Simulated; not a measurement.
Ge:

```
Ge
1.0
     1.39715   -2.60052    0.00000
     1.39715    2.60052    0.00000
     0.00000    0.00000    2.69823
Ge
1
Direct
  0.50000 0.50000 0.00000
```

This isn't the form of Ge at room conditions, which is diamond.

Base run:

```yaml
Program: an electronic-structure code
Functional: LDA
Potentials_or_basis: all-electron LAPW, scalar-relativistic
Cutoff: 247 eV (chosen from the basis error)
Basis_error_allowed: 0.001 eV/atom
k_mesh: 11 × 11 × 10
Occupations: fermi-dirac, width 0.05 eV
Spin: no spin polarisation
```

Its results: pressure -5.6 GPa.

Q: The run is repeated on the same cell with these changes: functional from LDA to r2SCAN. What comes out?

A: Pressure -3.1 GPa.

Wall-clock times: LDA band structure, 7.8 s; r2SCAN band structure, 12 s. They ran on one thread of Intel Xeon 6975P-C (Granite Rapids). This isn't a like-for-like benchmark. The hosts were shared, and the program was a development build.
